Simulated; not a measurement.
# SrCaB5ClO9 with H2O: what it costs to drive out H2O

The calculation used DFT PBE+D3(BJ), scalar-relativistic, plane waves, PAW.

Cutoff 420 eV; k points 4×4×4 on the computed 20-atom cell (Γ-centred); Gaussian smearing, width 0.02 eV; no spin polarisation for the host; each changed cell takes a mesh and smearing chosen by its own gap and starts from the host's moments or customary ones, or runs without spin. Cells and atoms are relaxed to the nearest stationary point that keeps the symmetry of their start (forces under 0.02 to 0.04 eV/Å, stress under 0.1 to 0.2 GPa); energies are at zero smearing, without zero-point or thermal terms.

Relaxed crystal, with 1 H2O in the cell:

```xyz
20
Lattice="6.4003 0.0107 0.0032 3.1495 5.6642 0.0225 3.1791 -0.0599 5.7940" Properties=species:S:1:pos:R:3 pbc="T T T"
Sr    2.9500    3.7100    1.6320
Ca    7.2450    0.9035    4.3096
B     6.1516    3.6131    3.6378
B     8.4576    4.0605    4.5061
B     5.9213    3.3865    1.0205
B     3.7833    0.2610    4.2481
B    10.5135    2.7514    4.8495
H     1.9186    0.3020    1.6763
H     7.1464    1.2834    1.3563
Cl    4.0423    0.6352    1.2080
O     5.9197    5.0163    4.0857
O     7.1497    2.9144    0.5907
O     3.3526    1.5372    4.4410
O     7.5940    3.3108    3.5648
O     5.5398    2.6903    4.6084
O     7.3639    0.4748    1.8907
O     5.5119    3.4470    2.3164
O     8.2410    5.5280    4.3440
O     9.8589    3.8845    4.2035
O     4.9511    3.7380    0.1023
```

Cases: (1) atoms 8, 9, 16 removed.

The table gives the cost to move each H2O into the gas, before and after the rest relaxes.

| case | H2O removed | left | frozen (eV each) | relaxed (eV each) | relaxed (kJ/mol) | ΔV (%) | space group | gap (eV) |
| --- | --- | --- | --- | --- | --- | --- | --- | --- |
| 1 | 1 | SrCaB5ClO9 | 1.62 | 1.35 | 130 | -2.7 | P1 | 4.84 |

The emptied cells are the nearest stationary points found and need not be the stable phases of those compositions.

Cost: 2 runs of about 15 core-minutes in all, on AMD EPYC 7B13 (Zen 3) (shared hosts).